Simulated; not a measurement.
# In2Pt (Damiaoite): elastic constants

Aim: for In2Pt (Damiaoite), tighten the relaxation for response calculations and compute the elastic constants.

Program: an electronic-structure code. Level of theory: DFT PBE, scalar-relativistic, plane waves, PAW. These are calculated values, not measurements.

1 further run of the same task is left out (set aside as unsound or not needed).

**1. Starting point**

The structure is cubic, space group Fm-3m (No. 225). Conventional cell: a = 6.477 Å, b = 6.477 Å, c = 6.477 Å, α = 90.00°, β = 90.00°, γ = 90.00°. In (site symmetry -43m) is surrounded by 4 Pt at 2.80 Å. Around Pt (site symmetry m-3m) lie 8 In at 2.80 Å.

Coordinates:

```
In Pt
1.0
     0.00000    3.23839    3.23839
     3.23839    0.00000    3.23839
     3.23839    3.23839    0.00000
In Pt
2 1
Cartesian
  1.6192 1.6192 1.6192
  4.8576 4.8576 4.8576
  0.0000 0.0000 0.0000
```

This cell was relaxed beforehand with the same method: volume 22.64 Å³/atom, gap on the mesh none (metal).

**2. A stricter relaxation, with the smearing for a metal**

The response runs start from a cell at rest, found with their own mesh and filling of the bands.

input.yaml

```yaml
crystal:
  lattice:
    - [0.0, 3.2383941488, 3.2383941488]
    - [3.2383941488, 0.0, 3.2383941488]
    - [3.2383941488, 3.2383941488, 0.0]
  atoms:
    - { symbol: In, position: [0.25, 0.25, 0.25] }
    - { symbol: In, position: [0.75, 0.75, 0.75] }
    - { symbol: Pt, position: [0.0, 0.0, 0.0] }
basis:
  ecutwfc: 420
kpoints:
  mp_grid: { grid: [12, 12, 12] }
hamiltonian:
  xc: pbe
scf:
  occupations: { method: fermi_dirac, width: 0.15 }
output:
  forces: true
  stress: true
  eigenvalues: true
relax:
  adjacent_minimum: "off"
  f_tol: 0.001
  max_steps: 60
  cell: { stress_tol: 0.01 }
```

Started as:

```sh
$ dft run input.yaml --threads 1 --pin off --max-ram 2560MiB --backend cpu --events-out ev --progress --plain --runs-dir out
```

Output:

```text
Warning: RAYON_NUM_THREADS=1 ignored (pool sized by the plan → 1); use --threads N
band count auto-derived: 28 (N_el = 44.0; filled up to band 22; 27 by the electrons, moments and atoms)
Engine: dft, aarch64-unknown-linux-gnu
Pseudopotentials: kind: paw
Pseudopotential: In, paw, valence charge 13, recommended cutoff 420 eV (normal), In.paw
Pseudopotential: Pt, paw, valence charge 18, recommended cutoff 420 eV (normal), Pt.paw
Functional definition: PBE
  parameter kappa = 0.804
  parameter beta = 0.06672455060314922
  exchange = pbe_x(kappa = kappa, mu = beta*pi^2/3)
  correlation = pbe_c(beta = beta)
Crystal: 3 atoms, lattice volume = 67.923 Å³
Basis set: ecut = 420 eV, 1363 PW (Γ), exchange–correlation on 64×64×64 points (8 copies of the dense FFT grid, shifted against one another)
Bands: 28, of which v1, the nominal top of the filled ones, is band 22 counted from 1 (21 counted from 0)
Symmetry: 48 space group operations
Space group: Fm-3m (ITA 225), of the structure as read, at distance tolerance 4.1e-5 Å
k-points: 72 of 1728
Non-local potential: In, projectors of the file, l = 0: 2, l = 1: 2, l = 2: 2, l = 3: 2
Non-local potential: Pt, projectors of the file, l = 0: 3, l = 1: 2, l = 2: 2, l = 3: 1
PAW form: soft (Blöchl's): semilocal exchange-correlation on the pseudo side does not see the compensation charge
PAW one-centre angular grid: In, 590 points (default); XC on 64 Gauss nodes
PAW one-centre angular grid: Pt, 590 points (default); XC on 64 Gauss nodes
Initial density: superposition of atomic densities (neutral atoms: chi_scale 0, normalization atom), corrected by the library's trained network
Initial wavefunctions: pseudopotential atomic-orbital guess
Functional: x = pbe(κ = 0.804, μ = 0.2195149727645171), c = pbe(β = 0.06672455060314922)
SCF iter   1: F=—  HF=-23720.170318 eV  |F-HF|=—  |Δ(HF+E_count)|=         —  Δρ=8.94e-4  dr2=2.89e-4  ethr=1.77e-3  ⟨swp⟩=5.8  Hψ=8077  notcnv=0  defer=2
preconditioner: auto → LDOS  [metal: Δε(μ)=0.060 eV  Ē_g=14.411 eV  σ=0.150 eV  W_gap=0.10  n_scr=14 (ndim 8)  ℏωp=27.0 eV  f_vac=0.039  D(μ)=1.24/eV (n_scr^D=8)  β→1.0]
SCF iter   2: F=—  HF=-23720.171071 eV  |F-HF|=—  |Δ(HF+E_count)|=   7.53e-4  Δρ=2.29e-4  dr2=3.30e-5  ethr=6.58e-7  ⟨swp⟩=3.0  Hψ=4610  notcnv=0  defer=1
SCF iter   3: F=—  HF=-23720.171079 eV  |F-HF|=—  |Δ(HF+E_count)|=   8.30e-6  Δρ=1.08e-4  dr2=9.49e-6  ethr=7.51e-8  ⟨swp⟩=2.0  Hψ=3525  notcnv=0  defer=1
SCF iter   4: F=—  HF=-23720.171078 eV  |F-HF|=—  |Δ(HF+E_count)|=   1.04e-6  Δρ=2.86e-5  dr2=6.91e-7  ethr=2.16e-8  ⟨swp⟩=2.0  Hψ=2436  notcnv=0  defer=1
iter 5 did not close the SCF: its close was put off for the readings that it lacked (scf_convergence_deferred on its scf_iter line)
SCF iter   5: F=-23720.171078 eV  HF=-23720.171078 eV  |F-HF|=1.82e-8  |Δ(HF+E_count)|=   1.01e-8  Δρ=7.04e-6  dr2=3.35e-8  ethr=1.57e-9  ⟨swp⟩=2.0  Hψ=2415  notcnv=0  defer=1
SCF iter   6: F=-23720.171078 eV  HF=-23720.171078 eV  |F-HF|=5.60e-10  |Δ(HF+E_count)|=   2.39e-9  Δρ=1.59e-6  dr2=1.43e-9  ethr=7.62e-11  ⟨swp⟩=2.1  Hψ=7275  notcnv=0
SCF 1 converged in 6 iterations: F = -23720.171078 eV  dr2 = 1.43e-9
relax step   1: F+E_penalty+E_count = -23720.17107818 eV  Δ(F+E_penalty+E_count) = +0.000e0 eV  max|allowed force component| = 2.005e-17 eV/Å  Δτ_max = 0.0000 Å  P = +0.116 GPa  Ω = 67.923 Å³  (6 SCF iters, dr2 threshold 1.00e-7 eV, accepted)
Crystal: 3 atoms, lattice volume = 68.112 Å³
Initial density: handed on by an earlier stage of this run
Initial wavefunctions: those handed on with the density
iter 1 solved again at ethr=9.93e-8 eV; its pass at ethr=3.10e-3 eV (dr2=4.37e-5 eV) is discarded
SCF iter   1: F=—  HF=-23720.171001 eV  |F-HF|=—  |Δ(HF+E_count)|=         —  Δρ=2.34e-4  dr2=5.77e-5  ethr=9.93e-8  ⟨swp⟩=2.0  Hψ=9431  notcnv=0
preconditioner: auto → LDOS  [metal: Δε(μ)=0.061 eV  Ē_g=14.392 eV  σ=0.150 eV  W_gap=0.10  n_scr=14 (ndim 8)  ℏωp=27.0 eV  f_vac=0.042  D(μ)=1.25/eV (n_scr^D=8)  β→1.0]
SCF iter   2: F=—  HF=-23720.171004 eV  |F-HF|=—  |Δ(HF+E_count)|=   2.42e-6  Δρ=1.73e-4  dr2=2.46e-5  ethr=9.93e-8  ⟨swp⟩=2.0  Hψ=3514  notcnv=0
SCF iter   3: F=—  HF=-23720.170993 eV  |F-HF|=—  |Δ(HF+E_count)|=   1.08e-5  Δρ=2.19e-5  dr2=4.45e-7  ethr=5.60e-8  ⟨swp⟩=2.0  Hψ=2458  notcnv=0
SCF iter   4: F=-23720.170993 eV  HF=-23720.170993 eV  |F-HF|=1.74e-9  |Δ(HF+E_count)|=   2.39e-8  Δρ=3.81e-6  dr2=8.90e-9  ethr=7.59e-11  ⟨swp⟩=3.3  Hψ=7862  notcnv=0
SCF 2 converged in 4 iterations: F = -23720.170993 eV  dr2 = 8.90e-9
relax step   2: F+E_penalty+E_count = -23720.17099273 eV  Δ(F+E_penalty+E_count) = +8.545e-5 eV  max|allowed force component| = 1.511e-16 eV/Å  Δτ_max = 0.0000 Å  P = -0.132 GPa  Ω = 68.112 Å³  energy of the carried Pulay correction = -7.554e-5 eV  (4 SCF iters, dr2 threshold 3.34e-8 eV, rejected (line search))
Crystal: 3 atoms, lattice volume = 68.011 Å³
iter 1 solved again at ethr=2.81e-8 eV; its pass at ethr=3.10e-3 eV (dr2=1.24e-5 eV) is discarded
SCF iter   1: F=—  HF=-23720.171077 eV  |F-HF|=—  |Δ(HF+E_count)|=         —  Δρ=1.22e-4  dr2=1.58e-5  ethr=2.81e-8  ⟨swp⟩=2.0  Hψ=9417  notcnv=0
preconditioner: auto → LDOS  [metal: Δε(μ)=0.060 eV  Ē_g=14.400 eV  σ=0.150 eV  W_gap=0.10  n_scr=14 (ndim 8)  ℏωp=27.0 eV  f_vac=0.042  D(μ)=1.25/eV (n_scr^D=8)  β→1.0]
SCF iter   2: F=—  HF=-23720.171084 eV  |F-HF|=—  |Δ(HF+E_count)|=   6.82e-6  Δρ=9.04e-5  dr2=6.73e-6  ethr=2.81e-8  ⟨swp⟩=2.0  Hψ=3514  notcnv=0
SCF iter   3: F=—  HF=-23720.171075 eV  |F-HF|=—  |Δ(HF+E_count)|=   8.43e-6  Δρ=1.11e-5  dr2=1.15e-7  ethr=1.53e-8  ⟨swp⟩=2.0  Hψ=2457  notcnv=0
SCF iter   4: F=—  HF=-23720.171074 eV  |F-HF|=—  |Δ(HF+E_count)|=   7.74e-7  Δρ=1.88e-6  dr2=2.13e-9  ethr=2.61e-10  ⟨swp⟩=2.0  Hψ=2443  notcnv=0
SCF iter   5: F=—  HF=-23720.171074 eV  |F-HF|=—  |Δ(HF+E_count)|=   1.24e-9  Δρ=8.41e-7  dr2=3.52e-10  ethr=4.84e-12  ⟨swp⟩=2.0  Hψ=3346  notcnv=0
SCF iter   6: F=—  HF=-23720.171074 eV  |F-HF|=—  |Δ(HF+E_count)|=  1.46e-10  Δρ=9.01e-8  dr2=4.11e-12  ethr=1.00e-12  ⟨swp⟩=2.0  Hψ=2838  notcnv=0
SCF iter   7: F=-23720.171074 eV  HF=-23720.171074 eV  |F-HF|=3.64e-12  |Δ(HF+E_count)|=    0.00e0  Δρ=1.61e-8  dr2=1.26e-13  ethr=1.00e-12  ⟨swp⟩=5.0  Hψ=7578  notcnv=0
SCF 3 converged in 7 iterations: F = -23720.171074 eV  dr2 = 1.26e-13
relax step   3: F+E_penalty+E_count = -23720.17107446 eV  Δ(F+E_penalty+E_count) = +3.715e-6 eV  max|allowed force component| = 1.210e-16 eV/Å  Δτ_max = 0.0000 Å  P = -0.000 GPa  Ω = 68.011 Å³  energy of the carried Pulay correction = -3.527e-5 eV  (7 SCF iters, accepted)
Initial wavefunctions: pseudopotential atomic-orbital guess (no wavefunctions were taken with the density)
iter 1 solved again at ethr=8.43e-9 eV; its pass at ethr=3.10e-3 eV (dr2=3.71e-6 eV) is discarded
SCF iter   1: F=—  HF=-23720.171102 eV  |F-HF|=—  |Δ(HF+E_count)|=         —  Δρ=2.35e-6  dr2=7.23e-10  ethr=8.43e-9  ⟨swp⟩=4.0  Hψ=14332  notcnv=0
SCF iter   2: F=—  HF=-23720.171103 eV  |F-HF|=—  |Δ(HF+E_count)|=   9.71e-7  Δρ=8.98e-7  dr2=4.58e-10  ethr=1.64e-12  ⟨swp⟩=3.0  Hψ=4877  notcnv=0
SCF iter   3: F=—  HF=-23720.171103 eV  |F-HF|=—  |Δ(HF+E_count)|=  1.82e-10  Δρ=2.41e-7  dr2=2.30e-11  ethr=1.04e-12  ⟨swp⟩=2.0  Hψ=3347  notcnv=0
SCF iter   4: F=-23720.171103 eV  HF=-23720.171103 eV  |F-HF|=3.64e-12  |Δ(HF+E_count)|=  1.82e-11  Δρ=3.88e-8  dr2=8.49e-13  ethr=1.00e-12  ⟨swp⟩=4.1  Hψ=8902  notcnv=0
SCF 4 converged in 4 iterations: F = -23720.171103 eV  dr2 = 8.49e-13
relax step   4: F+E_penalty+E_count = -23720.17110337 eV  Δ(F+E_penalty+E_count) = -2.891e-5 eV  max|allowed force component| = 1.388e-16 eV/Å  Δτ_max = 0.0000 Å  P = -0.001 GPa  Ω = 68.011 Å³  stress off target by 6.10e-4 GPa  SCF on the basis re-selected at this cell (its energy is not comparable with the rows above)  (4 SCF iters)
basis re-selected at this cell: Δ(F+E_penalty+E_count) = -2.891e-5 eV, ΔP = -0.000 GPa vs the last step (what re-selecting the basis moved, of the pressure what is left beyond the Pulay correction that the steps carried, after the strain that the cell walked since its last selection, with what the two solves' SCF thresholds leave and, on support functions, any second-order correction that the steps lacked; it is no measure of the basis error at this ecutwfc). This SCF's stress stands 6.10e-4 GPa from its target on what of the cell is left free (relax.cell.stress_tol is 1.00e-2 GPa) and its largest allowed force component is 1.39e-16 eV/Å (relax.f_tol is 1.00e-3 eV/Å): within both
SCF converged after 4 iterations
Free energy (F): -23720.171103 eV
Harris-Foulkes:  -23720.171103 eV  (|F-HF|=3.64e-12)
Internal energy: -23720.079972 eV  (E = F + TS)
E sigma→0 (E₀):  -23720.125538 eV
Entropy (-TS):   -0.091132 eV (-30.377 meV/atom)
Fermi energy:    12.705451 eV
--- Per-component energies (eV) ---
  E_band       = -298.015204
  E_kinetic    = 1125.280007
  E_local      = -4453.292853  (includes V_loc(G=0)·N_el)
  E_nonlocal   = 933.761535
  E_hartree    = 1748.023193
  E_xc         = -693.026755
  E_vxc        = -502.378104  (∫ρ·V_xc dr)
  E_paw        = -17764.949591  (= ΣΔE_a)
  E_vpaw       = -897.432493  (= ΣTr[D̂ρ^β])
  E_aug_tail   = 0.000253  (compensation charges beyond the density's cutoff)
  E_ewald      = -4615.875761
  E_smearing   = -0.091132  (= −TS)
  E_closure    = -0.000000  (closes the sum)
  Σ components = -23720.171103   (vs F -23720.171103, Δ=0.00e0)
--- Forces (eV/Å), atoms counted from 1 ---
  atom   1  In     0.00000000     0.00000000     0.00000000
  atom   2  In    -0.00000000    -0.00000000    -0.00000000
  atom   3  Pt     0.00000000    -0.00000000     0.00000000
  max |Σ_I F_I| component: 9.25e-18 eV/Å
--- Stress (GPa, compression-positive) ---
       -0.000610       0.000000       0.000000
        0.000000      -0.000610       0.000000
        0.000000       0.000000      -0.000610
  P = ⅓ Tr σ = -0.0006 GPa (-0.006 kbar)
--- Band table (eV; the first three rows and the last of 72) ---
  k-point 0: bands = ["-85.5043", "-39.7472", "-39.7472", "-39.7472", "-1.9891", "-1.9891", "-1.8265", "-1.8265", "-1.8265", "-1.5470", "-1.5470", "-1.5470", "-1.3468", "-1.3468", "3.1379", "8.6975", "8.6975", "8.6975", "9.9713", "9.9713", "13.4123", "16.9237", "16.9237", "16.9237", "17.2657", "17.2657", "17.2657", "18.1581"]
  k-point 1: bands = ["-85.5043", "-39.7472", "-39.7472", "-39.7472", "-1.9786", "-1.9786", "-1.8265", "-1.8215", "-1.8215", "-1.5513", "-1.5513", "-1.5488", "-1.3586", "-1.3586", "3.2226", "8.5841", "8.7303", "8.7303", "9.9555", "9.9555", "13.4483", "15.6069", "16.3935", "16.3935", "17.6364", "17.6757", "17.6757", "18.3357"]
  k-point 2: bands = ["-85.5043", "-39.7473", "-39.7472", "-39.7472", "-1.9476", "-1.9476", "-1.8243", "-1.8069", "-1.8069", "-1.5640", "-1.5640", "-1.5567", "-1.3928", "-1.3928", "3.4741", "8.2907", "8.8185", "8.8185", "9.9190", "9.9190", "13.0668", "14.7243", "15.7373", "15.7373", "17.5189", "17.7944", "17.7944", "18.3392"]
  k-point 71: bands = ["-85.5043", "-39.7475", "-39.7475", "-39.7472", "-1.8428", "-1.8428", "-1.8183", "-1.7624", "-1.6700", "-1.6700", "-1.6255", "-1.5768", "-1.5170", "-1.5170", "7.0684", "7.0684", "8.0878", "8.7123", "9.7830", "10.0506", "10.2878", "10.2878", "11.7278", "17.1840", "17.1840", "18.6988", "19.1879", "21.8853"]
--- Relaxed structure (3 steps of the walk, 2 accepted, 1 SCFs on fresh bases) ---
  F+E_penalty+E_count = -23720.17110337 eV   max|allowed force component| = 1.388e-16 eV/Å   (the final SCF, on the basis selected at the relaxed cell)
  cell:  # Å, volume = 68.0112 Å³
    - [1.082766556990313e-34, 3.2397894368428144, 3.2397894368428144]
    - [3.2397894368428144, -1.2738430082238976e-35, 3.2397894368428144]
    - [3.2397894368428144, 3.2397894368428144, 9.235361809623257e-35]
  atoms:
    - { symbol: In, position: [0.25, 0.25, 0.25] }
    - { symbol: In, position: [0.7500000000000001, 0.7500000000000001, 0.7500000000000001] }
    - { symbol: Pt, position: [-2.0914493163165178e-35, 4.7230230009628486e-35, -4.27840449465551e-36] }
```

Wall time 25 s (1 thread of Arm Neoverse V2, shared host); peak memory 0.42 GiB.

Relaxation path:

| step | energy from step 1 (eV/cell) | largest force component (eV/Å) | pressure (GPa) | volume (Å³) |
| --- | --- | --- | --- | --- |
| 1 | 0.0000 | 0.0000 | 0.12 | 67.92 |
| 2 | 0.0001 | 0.0000 | -0.13 | 68.11 |
| 3 | 0.0000 | 0.0000 | 0.00 | 68.01 |
| 4 | 0.0000 | 0.0000 | 0.00 | 68.01 |

Step 1 is the start. Step 4 repeats the geometry before it on a plane-wave basis chosen anew for that cell, so its energy need not be comparable with the rows above. Step 2 was tried and not accepted.

Lengths and angles in the start's conventional setting:

|  | before | after | change |
| --- | --- | --- | --- |
| a (Å) | 6.477 | 6.480 | 0.0 % |
| b (Å) | 6.477 | 6.480 | 0.0 % |
| c (Å) | 6.477 | 6.480 | 0.0 % |
| volume (Å³/atom) | 22.64 | 22.67 | +0.1 % |
| shortest distance (Å) | 2.805 | 2.806 | 0.0 % |
| space group (0.01 Å) | Fm-3m | Fm-3m | same |

The run keeps the 48 symmetry operations of the start, so it could not have lowered the symmetry.

(Part 1 of 2 ends here.)
